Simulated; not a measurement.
**Al2HgS4 from LDA upwards**

The starting cell is an entry of the Crystallography Open Database (1955):

```
Al Hg S
1.0
    -2.74400    2.74400    5.13000
     2.74400   -2.74400    5.13000
     2.74400    2.74400   -5.13000
Al Hg S
2 1 4
Direct
  0.50000 0.50000 0.00000
  0.75000 0.25000 0.50000
  0.00000 0.00000 0.00000
  0.39700 0.41700 0.54000
  0.58300 0.12300 0.98000
  0.87700 0.85700 0.46000
  0.14300 0.60300 0.02000
```

Atoms and cell were relaxed at zero pressure with plane-wave PAW DFT (one set of PAW datasets, made under PBE, for all functionals; 420 eV; 6×6×6 Γ-centred mesh, fermi-dirac occupations of width 0.020 eV; no spin polarisation, no spin-orbit coupling, no dispersion correction), keeping the symmetry (I-4, No. 82).

**Question.** What cells and energies do LDA, PBEsol, PBE give?

**Answer.** The relaxed conventional cells:

```
functional  a (Å)   c (Å)  volume (Å³/atom)  formation energy (eV/atom)
       LDA  5.422  10.157             21.33                      -0.871
    PBEsol  5.500  10.233             22.11                      -0.838
       PBE  5.627  10.333             23.37                      -0.835
 the entry  5.488  10.260             22.07                           –
```

LDA gives the smallest volume and PBE the largest, 9.6 % more, the usual order, since LDA overbinds and PBE's gradient terms loosen the lattice. Against the entry's volume: LDA -3.4 %, PBEsol +0.2 %, PBE +5.9 %. No verdict is drawn from this: the entry is old or was flagged in a check, so the entry may be off as well as the functionals. The formation energies span 0.04 eV an atom, lowest under LDA.

Caveats: each relaxation keeps the start's symmetry, so a distorted cell may lie lower; computed cells are at 0 K with fixed nuclei, while the entry holds thermal expansion, often some tenths of a per cent in volume and more in soft crystals; no spin-orbit coupling, which moves formation energies of heavy elements; formation energies are at zero smearing against the elements' usual phases under the same functional, gases as free molecules, uncorrected.

Run times: 4 timed runs behind this (inputs of 7 atoms) took 28 to 51 s of wall time each, on 2 threads of Intel Xeon Platinum 8488C (Sapphire Rapids). Launch command: `dft run input.yaml --threads 2 --pin off --max-ram 5632MiB --backend cpu --events-out ev --progress --plain --runs-dir out`. The hosts were shared, and the program was a development build.
